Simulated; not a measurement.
H₂Se on several surfaces: where does it stick?

Plane-wave DFT, PBE+D3(BJ), scalar-relativistic PAW potentials, cutoff 420 eV, no spin-orbit coupling; no spin polarisation. One H₂Se on the relaxed slab of each surface, relaxed from 2 to 3 starts; the lowest end is kept. E_ads counts from the clean slab and the free molecule, negative is bound, no zero-point or thermal terms.

| surface | area per molecule (Å²) | slab thickness (Å) |
| --- | --- | --- |
| Ir (Fm-3m)(111), top plane Ir | 26 | 4.4 |
| GaAs (F-43m)(110), top plane GaAs | 46 | 6.0 |
| GaN (P6_3mc)(100), top plane GaN | 33 | 6.5 |

Question: Order the surfaces by binding, and say what becomes of the molecule.

Answer:
| surface | E_ads (eV) | ends as | lowest atom over the slab (Å) |
| --- | --- | --- | --- |
| GaN (P6_3mc)(100), top plane GaN | -2.91 | H + HSe | 0.83 |
| Ir (Fm-3m)(111), top plane Ir | -2.44 | H + HSe | 1.55 |
| GaAs (F-43m)(110), top plane GaAs | -0.86 | one piece | 1.01 |

Question: What does that mean for selective growth or etching at 400 K?

Answer: Where it stays in one piece the residence time is τ = 10⁻¹³ s × exp(−E_ads/k_BT): GaAs (F-43m)(110), top plane GaAs 10^-2 s. Where it came apart without a barrier in the relaxation, the energy is that of a reaction, and the way back is recombination. The spread of 2.05 eV between the strongest and the weakest surface is 59 k_BT, which favours GaN (P6_3mc)(100), top plane GaN. Selectivity in a process also hangs on barriers, coverage, defects and the groups that really cover the surface; few starts were tried, so lower ends can exist.

Spin-orbit coupling, left out, matters for the members with heavy elements. Slabs are thin, meshes coarse (errors of a tenth or two of an eV), and their faces ideal or simply closed, not reconstructed as in a reactor.

Cost: about 320 core-minutes for the runs cited, on Intel Xeon Platinum 8488C (Sapphire Rapids), AMD EPYC 9R45 (Zen 5), Arm Neoverse V1 (shared hosts).